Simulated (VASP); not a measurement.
# AgI (P6_3mc) in VASP: further runs, part 2 of 2

VASP 6.6.1.

## Step 5: Relaxation of shape and atoms at fixed volume, PBE (29.16 Å³/atom)

Input file INCAR:

```
  PREC = Accurate
  ENCUT = 600
  EDIFF = 1E-7
  ISMEAR = 0
  SIGMA = 0.02
  LREAL = F
  LASPH = T
  NELM = 60
  ALGO = Normal
  ISIF = 4
  LWAVE = F
  LCHARG = F
  GGA = PE
  IBRION = 2
  NSW = 80
  EDIFFG = -0.001
```

Input file KPOINTS:

```
regular mesh
0
Gamma
  9 9 4
```

Input file POSCAR:

```
AgI
1.0
    4.3479614256      0.0000000000      0.0000000000
   -2.1739807128      3.7654450492      0.0000000000
    0.0000000000      0.0000000000      7.1234571436
Ag I
2 2
Direct
    0.6666666667      0.3333333333      0.6279342312
    0.3333333333      0.6666666667      0.1279342312
    0.6666666667      0.3333333333      0.0020657688
    0.3333333333      0.6666666667      0.5020657688
```

Potentials or basis: VASP PAW PBE potentials, release 64 (Ag, I).

Started as:

```sh
$ cat potpaw_PBE.64/Ag/POTCAR potpaw_PBE.64/I/POTCAR > POTCAR
$ mpirun -np 1 vasp_std > vasp.out
```

OUTCAR:

```text
PREC = Accurate
   ENCUT = 600
   EDIFF = 1E-7
   ISMEAR = 0
   LREAL = F
   LASPH = T
   NELM = 60
   ISIF = 4
   GGA = PE
   IBRION = 2
   NSW = 80
   EDIFFG = -0.001

 ion  position               nearest neighbor table
   1  0.667  0.333  0.628-   3 2.67   4 2.67   4 2.67   4 2.67
   2  0.333  0.667  0.128-   4 2.67   3 2.67   3 2.67   3 2.67
   3  0.667  0.333  0.002-   1 2.67   2 2.67   2 2.67   2 2.67
   4  0.333  0.667  0.502-   2 2.67   1 2.67   1 2.67   1 2.67

  LATTYP: Found a hexagonal cell.
 ALAT       =     4.3479614256
 C/A-ratio  =     1.6383441448

  Lattice vectors:

 A1 = (   4.3479614256,   0.0000000000,   0.0000000000)
 A2 = (  -2.1739807128,   3.7654450492,   0.0000000000)
 A3 = (   0.0000000000,   0.0000000000,   7.1234571436)

[... 378 lines left out ...]
  ext. energy  EPLUGINS =         0.00000000
  ---------------------------------------------------
  free energy    TOTEN  =        -8.86682548 eV

  energy without entropy =       -8.86682548  energy(sigma->0) =       -8.86682548

 E-fermi :   5.1649     XC(G=0):  -9.2364

 val. band max:        5.0660061629   @ k =   0.0000   0.0000   0.0000
 cond. band min:       6.2290395217   @ k =   0.0000   0.0000   0.0000
 fundamental gap:      1.1630333588
 Fermi energy:         5.1649255798

 k-point     1 :       0.0000    0.0000    0.0000
  band No.  band energies     occupation
      1      -8.6651      2.00000
      2      -8.3033      2.00000
      3      -0.4556      2.00000
      4      -0.3848      2.00000
      5       0.1349      2.00000
      6       0.1349      2.00000
[... 589 lines left out ...]
     21       8.9990      0.00000
     22      11.1448      0.00000

 [... further k-points ...]

------------------------ aborting loop because EDIFF is reached ----------------------------------------

  FORCE on cell =-STRESS in cart. coord.  units (eV):
  Direction    XX          YY          ZZ          XY          YZ          ZX
  --------------------------------------------------------------------------------------
  -------------------------------------------------------------------------------------
  Total        6.5915606      6.5915606      6.5914554     -0.0000000      0.0000000      0.0000000
  in kB       90.5536627     90.5536626     90.5522172     -0.0000000      0.0000000      0.0000000
  external PRESSURE =      90.5531808 kB  Pullay stress =       0.0000000 kB
[... 19 lines left out ...]
  FREE ENERGIE OF THE ION-ELECTRON SYSTEM (eV)
  ---------------------------------------------------
  free  energy   TOTEN  =        -8.8668254773 eV

  energy  without entropy=       -8.8668254773  energy(sigma->0) =       -8.86682548

 reached required accuracy - stopping structural energy minimisation
```

OSZICAR:

```text
N       E                     dE             d eps       ncg     rms          rms(c)
DAV:   1     0.233622552079E+03    0.23362E+03   -0.17785E+04  1584   0.161E+03
DAV:   2     0.227736416672E+01   -0.23135E+03   -0.22569E+03  1802   0.296E+02
DAV:   3    -0.890319499006E+01   -0.11181E+02   -0.11143E+02  1938   0.641E+01
[... 267 lines left out ...]
DAV:   1    -0.886686681680E+01   -0.40302E-04   -0.65925E-03  1584   0.496E-01    0.324E-02
DAV:   2    -0.886683787449E+01    0.28942E-04   -0.86690E-05  1866   0.773E-02    0.178E-02
DAV:   3    -0.886682574512E+01    0.12129E-04   -0.24135E-05  1776   0.349E-02    0.691E-03
DAV:   4    -0.886682549407E+01    0.25105E-06   -0.24971E-06  1758   0.102E-02    0.388E-03
DAV:   5    -0.886682547731E+01    0.16765E-07   -0.53988E-08   942   0.169E-03
  29 F= -.88668255E+01 E0= -.88668255E+01  d E =-.130566E-03
```

CONTCAR:

```text
AgI
   1.00000000000000
     4.1547352769113184   -0.0000000000000000    0.0000000000000000
    -2.0773676384556592    3.5981062938693027   -0.0000000000000000
     0.0000000000000000   -0.0000000000000000    7.8014524525225522
  Ag              I
     2     2
Direct
     0.6666666667000030    0.3333333332999970    0.6467148484579339
     0.3333333332999970    0.6666666667000030    0.1467148484579336
     0.6666666667000030    0.3333333332999970    0.9832851515420686
     0.3333333332999970    0.6666666667000030    0.4832851515420690

  0.00000000E+00  0.00000000E+00  0.00000000E+00
  0.00000000E+00  0.00000000E+00  0.00000000E+00
  0.00000000E+00  0.00000000E+00  0.00000000E+00
  0.00000000E+00  0.00000000E+00  0.00000000E+00
```

Run time: 23 min. Hardware: 1 thread of Intel Xeon 6975P-C (Granite Rapids), shared host; peak memory 0.33 GiB.

What came out:

- Free energy: -8.8668 eV
- Energy gained by relaxing: 5.8 meV/atom
- Ionic steps: 29
- Pressure after relaxing: 9.1 GPa
- Band gap on the k mesh: 1.16 eV

The path:
```tsv
step	energy change (eV)	largest force (eV/Å)	pressure (GPa)	volume (Å³)
1	0.0000	0.0159	10.30	116.63
2	-0.0002	0.0262	10.29	116.63
3	-0.0004	0.0571	10.29	116.63
4	-0.0005	0.0567	10.29	116.63
5	-0.0007	0.0559	10.28	116.63
6	-0.0011	0.0540	10.28	116.63
7	-0.0019	0.0493	10.27	116.63
8	-0.0035	0.0389	10.24	116.63
9	-0.0068	0.0106	10.16	116.63
10	-0.0123	0.0828	9.91	116.63
11	0.0016	0.4468	9.22	116.63
12	-0.0118	0.1609	9.81	116.63
13	-0.0119	0.1618	9.80	116.63
14	-0.0122	0.1647	9.78	116.63
15	-0.0127	0.1707	9.74	116.63
16	-0.0135	0.1844	9.66	116.63
17	-0.0142	0.2183	9.48	116.63
18	-0.0153	0.2046	9.45	116.63
19	-0.0181	0.1644	9.36	116.63
20	-0.0217	0.0883	9.17	116.63
21	-0.0216	0.0473	8.79	116.63
22	-0.0229	0.0204	8.99	116.63
23	-0.0229	0.0168	8.98	116.63
24	-0.0229	0.0157	8.98	116.63
25	-0.0229	0.0125	9.00	116.63
26	-0.0230	0.0063	9.03	116.63
27	-0.0230	0.0057	9.09	116.63
28	-0.0230	0.0013	9.06	116.63
29	-0.0230	0.0004	9.06	116.63
```

Final structure:
```
Ag I
1.0
     4.15474    0.00000    0.00000
    -2.07737    3.59811    0.00000
     0.00000    0.00000    7.80145
Ag I
2 2
Direct
  0.66667 0.33333 0.64671
  0.33333 0.66667 0.14671
  0.66667 0.33333 0.98329
  0.33333 0.66667 0.48329
```

Levels at points of the mesh, in eV from the valence-band top:
| k point | band 16 | band 17 | band 18 | band 19 | band 20 | band 21 |
| --- | --- | --- | --- | --- | --- | --- |
| (0.00, 0.00, 0.00) | -0.52 | 0.00 | 0.00 | 1.16 | 3.52 | 4.98 |
| (0.00, 0.00, 0.50) | -0.50 | -0.50 | -0.50 | 3.02 | 3.02 | 5.51 |

Caveat: spin-orbit coupling is left out, which moves the levels of the heavy elements. A k mesh can miss the band edges.

## Step 6: Relaxation of shape and atoms at fixed volume, PBE (36.36 Å³/atom)

This run uses another cell than the first one, of 36.36 Å³/atom.

Input file INCAR:

```
ALGO = Normal
EDIFF = 1E-6
EDIFFG = -0.001
ENCUT = 600
GGA = PE
IBRION = 2
ISIF = 4
ISMEAR = 0
LASPH = True
LCHARG = False
LREAL = False
LWAVE = False
NELM = 60
NSW = 80
PREC = Accurate
SIGMA = 0.02
```

Input file KPOINTS:

```
k-points
0
Gamma
  9 9 4
```

Input file POSCAR:

```
AgI
1.0
    4.6800230884      0.0000000000      0.0000000000
   -2.3400115442      4.0530188849      0.0000000000
    0.0000000000      0.0000000000      7.6674884246
Ag I
2 2
Direct
    0.6666666667      0.3333333333      0.6279342312
    0.3333333333      0.6666666667      0.1279342312
    0.6666666667      0.3333333333      0.0020657688
    0.3333333333      0.6666666667      0.5020657688
```

Potentials or basis: VASP PAW PBE potentials, release 64 (Ag, I).

Started as:

```sh
$ cat potpaw_PBE.64/Ag/POTCAR potpaw_PBE.64/I/POTCAR > POTCAR
$ mpirun -np 1 vasp_std > vasp.out
```

OUTCAR:

```text
EDIFF = 1E-6
   EDIFFG = -0.001
   ENCUT = 600
   GGA = PE
   IBRION = 2
   ISIF = 4
   ISMEAR = 0
   LASPH = True
   LREAL = False
   NELM = 60
   NSW = 80
   PREC = Accurate

 ion  position               nearest neighbor table
   1  0.667  0.333  0.628-   3 2.87   4 2.87   4 2.87   4 2.87
   2  0.333  0.667  0.128-   4 2.87   3 2.87   3 2.87   3 2.87
   3  0.667  0.333  0.002-   1 2.87   2 2.87   2 2.87   2 2.87
   4  0.333  0.667  0.502-   2 2.87   1 2.87   1 2.87   1 2.87

  LATTYP: Found a hexagonal cell.
 ALAT       =     4.6800230884
 C/A-ratio  =     1.6383441448

  Lattice vectors:

 A1 = (   4.6800230884,   0.0000000000,   0.0000000000)
 A2 = (  -2.3400115442,   4.0530188849,   0.0000000000)
 A3 = (   0.0000000000,   0.0000000000,   7.6674884246)

Analysis of symmetry for initial positions (statically):
=====================================================================
 Subroutine PRICEL returns:
 Original cell was already a primitive cell.

 Routine SETGRP: Setting up the symmetry group for a
 hexagonal supercell.

 Subroutine GETGRP returns: Found 12 space group operations
 (whereof  6 operations were pure point group operations)
 out of a pool of 24 trial point group operations.

The static configuration has the point symmetry C_3v.
 The point group associated with its full space group is C_6v.

Analysis of symmetry for dynamics (positions and initial velocities):
=====================================================================
 Subroutine PRICEL returns:
 Original cell was already a primitive cell.

 Routine SETGRP: Setting up the symmetry group for a
 hexagonal supercell.

 Subroutine GETGRP returns: Found 12 space group operations
 (whereof  6 operations were pure point group operations)
 out of a pool of 24 trial point group operations.

The dynamic configuration has the point symmetry C_3v.
 The point group associated with its full space group is C_6v.

 Subroutine INISYM returns: Found 12 space group operations
 (whereof  6 operations are pure point group operations),
 and found     1 'primitive' translations

----------------------------------------------------------------------------------------

                                     Primitive cell

  volume of cell :     145.4386

  direct lattice vectors                    reciprocal lattice vectors
     4.680023088  0.000000000  0.000000000     0.213674160  0.123364834  0.000000000
    -2.340011544  4.053018885  0.000000000     0.000000000  0.246729667  0.000000000
     0.000000000  0.000000000  7.667488425     0.000000000  0.000000000  0.130420803

  length of vectors
     4.680023088  4.680023088  7.667488425     0.246729667  0.246729667  0.130420803

  position of ions in fractional coordinates (direct lattice)
     0.666666667  0.333333333  0.627934231
     0.333333333  0.666666667  0.127934231
     0.666666667  0.333333333  0.002065769
     0.333333333  0.666666667  0.502065769

  ion indices of the primitive-cell ions
   primitive index   ion index
                 1           1
                 2           2
                 3           3
[... 35 lines left out ...]
  0.111111  0.111111  0.000000      6.000000
[... 16 lines left out ...]
  0.333333  0.222222  0.250000     24.000000
  0.333333  0.333333  0.250000      4.000000
 [... further k-points ...]
   k-points           NKPTS =     36   k-points in BZ     NKDIM =     36   number of bands    NBANDS=     22
   number of dos      NEDOS =    301   number of ions     NIONS =      4
   total plane-waves  NPLWV = 102400
   dimension x,y,z NGX =    40 NGY =   40 NGZ =   64
   dimension x,y,z NGXF=    80 NGYF=   80 NGZF=  128
   ions per type =               2   2
   NGX,Y,Z   is equivalent  to a cutoff of  14.21, 14.21, 13.88 a.u.
   NGXF,Y,Z  is equivalent  to a cutoff of  28.42, 28.42, 27.75 a.u.
 SYSTEM =  unknown system
   PREC   = accura    normal or accurate (medium, high low for compatibility)
   ISTART =      0    job   : 0-new  1-cont  2-samecut
   ICHARG =      2    charge: 1-file 2-atom 10-const
   ISPIN  =      1    spin polarized calculation?
   LNONCOLLINEAR =      F non collinear calculations
   LSORBIT =      F    spin-orbit coupling
   LASPH  =      T    aspherical Exc in radial PAW
   ENCUT  =  600.0 eV  44.10 Ry    6.64 a.u.   9.35  9.35 15.31*2*pi/ulx,y,z
   NELM   =     60;   NELMIN=  2; NELMDL= -5     # of ELM steps
   EDIFF  = 0.1E-05   stopping-criterion for ELM
   LREAL  =      F    real-space projection
   EDIFFG = -.1E-02   stopping-criterion for IOM
   NSW    =     80    number of steps for IOM
   IBRION =      2    ionic relax: 0-MD 1-quasi-New 2-CG
   NFREE  =      1    steps in history (QN), initial steepest desc. (CG)
   ISIF   =      4    stress and relaxation
   ISYM   =      2    0-nonsym 1-usesym 2-fastsym
   POTIM  = 0.5000    time-step for ionic-motion
   TEBEG  =    0.0;   TEEND  =   0.0 temperature during run
   PSTRESS=    0.0 pullay stress
   NELECT =      36.0000    total number of electrons
   NUPDOWN=      -1.0000    fix difference up-down
   EMIN   =  10.00;   EMAX   =-10.00  energy-range for DOS
   EFERMI =   0.00;   METHOD = LEGACY
   ISMEAR =     0;   SIGMA  =   0.02  broadening in eV -4-tet -1-fermi 0-gaus
   EFERMI_NEDOS =   21; number of points for ismear=-14 and -15
   IALGO  =     38    algorithm
   IMIX   =      4    mixing-type and parameters
     AMIX     =   0.40;   BMIX     =  1.00
     AMIX_MAG =   1.60;   BMIX_MAG =  1.00
  volume/ion in A,a.u.               =      36.36       245.37
  Fermi-wavevector in a.u.,A,eV,Ry     =   1.027896  1.942441 14.375504  1.056570
  Thomas-Fermi vector in A             =   2.161864
   LORBIT       =      0    0 simple, 1 ext, 2 COOP (PROOUT), +10 PAW based schemes
   GGA     = PE    functional components
   LHFCALC =     F    Hartree Fock is set to
   AEXX    =    0.0000 exact exchange contribution
   IVDW    =     0    specifies the selected vdW correction
   LEPSILON=     F    determine dielectric tensor
   LRPA    =     F    only Hartree local field effects (RPA)
 conjugate gradient relaxation of ions
 non-spin polarized calculation
 Gauss-broadening in eV      SIGMA  =   0.02
  energy-cutoff  :      600.00
  volume of cell :      145.44
 maximum number of plane-waves:      4902
 NGX is ok and might be reduce to    40
   NGX = 19   NGY = 19   NGZ = 31

--------------------------------------- Ionic step        1  -------------------------------------------

 number of electron      36.0000002 magnetization

 Free energy of the ion-electron system (eV)
  ---------------------------------------------------
  ext. energy  EPLUGINS =         0.00000000
  ---------------------------------------------------
  free energy    TOTEN  =        -9.58064336 eV

  energy without entropy =       -9.58064336  energy(sigma->0) =       -9.58064336

------------------------ aborting loop because EDIFF is reached ----------------------------------------

  FORCE on cell =-STRESS in cart. coord.  units (eV):
  Direction    XX          YY          ZZ          XY          YZ          ZX
  --------------------------------------------------------------------------------------
  -------------------------------------------------------------------------------------
  Total       -0.0335373     -0.0335373     -0.0395280      0.0000000      0.0000000      0.0000000
  in kB       -0.3694531     -0.3694531     -0.4354469      0.0000000      0.0000000      0.0000000
  external PRESSURE =      -0.3914511 kB  Pullay stress =       0.0000000 kB
[... 291 lines left out ...]
--------------------------------------- Ionic step        9  -------------------------------------------

 number of electron      36.0000001 magnetization

 Free energy of the ion-electron system (eV)
  ---------------------------------------------------
  ext. energy  EPLUGINS =         0.00000000
  ---------------------------------------------------
  free energy    TOTEN  =        -9.58066654 eV

  energy without entropy =       -9.58066654  energy(sigma->0) =       -9.58066654

 E-fermi :   2.5952     XC(G=0):  -8.1519

 val. band max:        2.4830798953   @ k =   0.0000   0.0000   0.0000
 cond. band min:       3.8523800108   @ k =   0.0000   0.0000   0.0000
 fundamental gap:      1.3693001155
 Fermi energy:         2.5952123719

 k-point     1 :       0.0000    0.0000    0.0000
  band No.  band energies     occupation
      1     -10.0038      2.00000
      2      -9.7576      2.00000
      3      -1.3739      2.00000
      4      -1.3724      2.00000
      5      -1.3724      2.00000
      6      -1.2743      2.00000
[... 589 lines left out ...]
     21       7.4034      0.00000
     22       8.6096      0.00000

 [... further k-points ...]

------------------------ aborting loop because EDIFF is reached ----------------------------------------

  FORCE on cell =-STRESS in cart. coord.  units (eV):
  Direction    XX          YY          ZZ          XY          YZ          ZX
  --------------------------------------------------------------------------------------
  -------------------------------------------------------------------------------------
  Total       -0.0203794     -0.0203794     -0.0170144      0.0000000      0.0000000      0.0000000
  in kB       -0.2245033     -0.2245033     -0.1874341      0.0000000      0.0000000      0.0000000
  external PRESSURE =      -0.2121469 kB  Pullay stress =       0.0000000 kB
[... 19 lines left out ...]
  FREE ENERGIE OF THE ION-ELECTRON SYSTEM (eV)
  ---------------------------------------------------
  free  energy   TOTEN  =        -9.5806665373 eV

  energy  without entropy=       -9.5806665373  energy(sigma->0) =       -9.58066654

 reached required accuracy - stopping structural energy minimisation
```

OSZICAR:

```text
N       E                     dE             d eps       ncg     rms          rms(c)
DAV:   1     0.226021870884E+03    0.22602E+03   -0.16985E+04  1584   0.157E+03
DAV:   2     0.267761431882E+01   -0.22334E+03   -0.21708E+03  1810   0.275E+02
DAV:   3    -0.949785105096E+01   -0.12175E+02   -0.12119E+02  1896   0.633E+01
[... 58 lines left out ...]
DAV:   1    -0.958090505161E+01   -0.25346E-03   -0.14047E-02  1584   0.769E-01    0.786E-02
DAV:   2    -0.958073843377E+01    0.16662E-03   -0.25850E-04  1758   0.130E-01    0.392E-02
DAV:   3    -0.958066866012E+01    0.69774E-04   -0.12693E-04  1812   0.798E-02    0.140E-02
DAV:   4    -0.958066657218E+01    0.20879E-05   -0.12513E-05  1818   0.237E-02    0.679E-03
DAV:   5    -0.958066653730E+01    0.34877E-07   -0.50372E-07   900   0.578E-03
   9 F= -.95806665E+01 E0= -.95806665E+01  d E =-.363954E-05
```

CONTCAR:

```text
AgI
   1.00000000000000
     4.6830194483194605    0.0000000000000000    0.0000000000000000
    -2.3415097241597302    4.0556138087084346    0.0000000000000000
     0.0000000000000000    0.0000000000000000    7.6576797081144097
  Ag              I
     2     2
Direct
     0.6666666667000030    0.3333333332999970    0.6275392044715552
     0.3333333332999970    0.6666666667000030    0.1275392044715553
     0.6666666667000030    0.3333333332999970    0.0024607955284473
     0.3333333332999970    0.6666666667000030    0.5024607955284474

  0.00000000E+00  0.00000000E+00  0.00000000E+00
  0.00000000E+00  0.00000000E+00  0.00000000E+00
  0.00000000E+00  0.00000000E+00  0.00000000E+00
  0.00000000E+00  0.00000000E+00  0.00000000E+00
```

It took 6.1 min on 1 thread of Intel Xeon 6975P-C (Granite Rapids), shared host; peak memory 0.4 GiB.

Results:

| Item | Value |
| --- | --- |
| Free energy | -9.5807 eV |
| Energy gained by relaxing | 0.0 meV/atom |
| Ionic steps | 9 |
| Pressure after relaxing | 0.0 GPa |
| Band gap on the k mesh | 1.37 eV |

Final structure:
```cif
data_structure
_symmetry_space_group_name_H-M 'P 1'
_symmetry_Int_Tables_number 1
_cell_length_a 4.6830
_cell_length_b 4.6830
_cell_length_c 7.6577
_cell_angle_alpha 90.000
_cell_angle_beta 90.000
_cell_angle_gamma 120.000
_cell_volume 145.44
loop_
_atom_site_label
_atom_site_type_symbol
_atom_site_fract_x
_atom_site_fract_y
_atom_site_fract_z
_atom_site_occupancy
Ag1 Ag 0.66667 0.33333 0.62754 1
Ag2 Ag 0.33333 0.66667 0.12754 1
I1 I 0.66667 0.33333 0.00246 1
I2 I 0.33333 0.66667 0.50246 1
```

Caveat: spin-orbit coupling is left out, which moves the levels of the heavy elements. A k mesh can miss the band edges.

## Step 7: Overview

| task | cell | cutoff (eV) | smearing | gap on the mesh (eV) | pressure (GPa) |
| --- | --- | --- | --- | --- | --- |
| single point | a = 4.151, b = 4.151, c = 7.814 Å, angles 90.0, 90.0, 120.0°, 4 atoms, atomic positions A | 520 | gaussian 0.02 eV | 1.16 | 9.0 |
| single point | a = 4.537, b = 4.537, c = 7.465 Å, angles 90.0, 90.0, 120.0°, 4 atoms, atomic positions B | 520 | gaussian 0.01 eV | 1.37 | 2.9 |
| single point | a = 4.683, b = 4.683, c = 7.659 Å, angles 90.0, 90.0, 120.0°, 4 atoms, atomic positions C | 520 | gaussian 0.02 eV | 1.37 | 0.0 |
| relaxation of shape and atoms at fixed volume | relaxed from a = 4.348, b = 4.348, c = 7.123 Å, angles 90.0, 90.0, 120.0°, 4 atoms, atomic positions D | 600 | gaussian 0.02 eV | 1.16 | 9.1 |
| relaxation of shape and atoms at fixed volume | relaxed from a = 4.680, b = 4.680, c = 7.667 Å, angles 90.0, 90.0, 120.0°, 4 atoms, atomic positions D | 600 | gaussian 0.02 eV | 1.37 | 0.0 |

Alike in all rows: level PBE; potentials or basis VASP PAW PBE potentials, release 64 (Ag, I); no spin polarisation; k mesh 9 × 9 × 4.

Caveats: spin-orbit coupling is left out, which moves the levels of the heavy elements; the cell stands under pressure (at least some runs).

Total energies depend on the potentials used, so only differences within one code and one set of settings carry meaning.
